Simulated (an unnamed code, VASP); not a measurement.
## Ti2O in VASP and in the unnamed code

INCAR

```
PREC = Accurate
ENCUT = 600
EDIFF = 1E-6
ISMEAR = 0
SIGMA = 0.1
LREAL = False
LASPH = True
NELM = 60
ALGO = Fast
ISIF = 3
LWAVE = False
LCHARG = False
GGA = PE
IBRION = 2
NSW = 100
EDIFFG = -0.01
```

KPOINTS

```
regular mesh
0
Gamma
  18 18 10
```

POSCAR

```
Ti2O
1.0
    2.9540793900      0.0000000000      0.0000000000
   -1.4770396900      2.5583076500      0.0000000000
    0.0000000000      0.0000000000      4.8223385800
Ti O
2 1
Direct
    0.3333333400      0.6666666900      0.7300537800
    0.6666666900      0.3333333400      0.2699462500
    0.0000000000      0.0000000000      0.0000000000
```

Input for the unnamed code:

```yaml
crystal:
  lattice:
    - [2.95407939, 0.0, 0.0]
    - [-1.47703969, 2.55830765, 0.0]
    - [0.0, 0.0, 4.82233858]
  atoms:
    - { symbol: Ti, position: [0.33333334, 0.66666669, 0.73005378] }
    - { symbol: Ti, position: [0.66666669, 0.33333334, 0.26994625] }
    - { symbol: O, position: [0.0, 0.0, 0.0] }
basis:
  ecutwfc: 420
kpoints:
  mp_grid: { grid: [18, 18, 10] }
hamiltonian:
  xc: pbe
scf:
  occupations: { method: gaussian, width: 0.1 }
output:
  forces: true
  stress: true
  eigenvalues: true
  write_density: true
  write_potential: true
  elf: true
  volumetric_format: npy
relax:
  adjacent_minimum: "off"
  f_tol: 0.01
  max_steps: 80
  cell: { stress_tol: 0.05 }
```

Alike in both runs: task relaxation of cell and atoms; functional PBE; k mesh 18 × 18 × 10; occupations gaussian, width 0.1 eV; no spin polarisation.

|  | VASP | unnamed code |
| --- | --- | --- |
| version | VASP 6.6.1 | unnamed code |
| potentials or method | VASP PAW PBE potentials, release 64 (Ti_sv, O) | scalar-relativistic, plane waves, PAW |
| plane-wave cutoff (eV) | 600 | 420 |
| valence electrons in the cell | 30 | 30 |

|  | VASP | unnamed code | unnamed code less VASP |
| --- | --- | --- | --- |
| gap on the k mesh at the Fermi level, each at its own relaxed structure (eV) | none | none | - |
| relaxed volume (Å³/atom) | 12.31 | 12.31 | -0.005 |
| relaxed cell length with the largest relative difference (Å) | 4.812 | 4.806 | -0.0066 |
| energy change over the relaxation (meV/atom) | -2 | -3 | -0.3 |

A gap of «none» marks a metal or a gap that the smearing closes. The unnamed code warned: «structure_snapped_to_symmetry».

Caveats: semilocal functionals often make such compounds metallic where correlation or magnetic order opens a gap, which also shifts bond lengths.

Run times:

|  | VASP | unnamed code |
| --- | --- | --- |
| wall time | not given | 83 s |
| run on | 1 core | 1 thread |
| processor | AMD EPYC 7571 | AMD EPYC 7R43 (Zen 3) |
| launch command | `mpirun -np 1 vasp_std > vasp.out` | `dft run input.yaml --threads 1 --pin off --max-ram 2048MiB --backend cpu --events-out ev --progress --plain --runs-dir out` |

Each time is that of a single run on a host shared with other jobs, which can slow it. The unnamed code's time covers its whole relaxation, of 8 steps. The unnamed code was a development build.
